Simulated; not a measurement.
## Property card for KRb2GaF6

All numbers below come from DFT r2SCAN, scalar-relativistic, plane waves, PAW.

Cutoff 500 eV; k points 6×6×6 on the computed 10-atom cell (Γ-centred); Gaussian smearing, width 0.02 eV; no spin polarisation.

The structure is relaxed at this level of theory with its symmetry kept. Whether it is the stable form of this composition wasn't checked.

```
K Rb Ga F
1.0
     0.00000    4.39506    4.39506
     4.39506    0.00000    4.39506
     4.39506    4.39506    0.00000
K Rb Ga F
1 2 1 6
Direct
  0.50000 0.50000 0.50000
  0.75000 0.75000 0.75000
  0.25000 0.25000 0.25000
  0.00000 0.00000 0.00000
  0.78435 0.21565 0.78435
  0.21565 0.21565 0.78435
  0.78435 0.78435 0.21565
  0.78435 0.21565 0.21565
  0.21565 0.78435 0.21565
  0.21565 0.78435 0.78435
```

| Quantity | Value |
| --- | --- |
| Space group | Fm-3m (No. 225) |
| Volume per atom | 16.98 Å³ |
| Formation energy from the elements' standard states (uncorrected) | -3.069 eV/atom |
| Generalised Kohn–Sham band gap | 7.11 eV, direct at Γ |
| Löwdin character of the top 1 eV of the valence band | F 2p 97 % |
| Löwdin character of the lowest 1 eV of the conduction band | Rb 5s 45 %, K 4s 16 %, F 2s 14 %, Ga 4s 12 %, F 2p 7 % |
| Electron masses at the edge by Cartesian direction of the standard setting (m_e; degenerate bands sorted by energy; no spin-orbit coupling) | x: 0.51; y: 0.51; z: 0.51 |
| Hole masses at the edge by Cartesian direction of the standard setting (m_e; degenerate bands sorted by energy; no spin-orbit coupling) | x: over 30, 4.2, 4.2; y: over 30, 4.2, 4.2; z: over 30, 4.2, 4.2 |
| Bulk modulus | 43 GPa |
| Its pressure derivative | 5.7 |
| Bader charges (e) | K (1 in the cell) 0.88, Rb (2 in the cell) 0.92, Ga (1 in the cell) 2.19, F (6 in the cell) -0.82 |

Cost: 8 runs of about 20 core-minutes in all, on AMD EPYC (Zen 3) (shared hosts).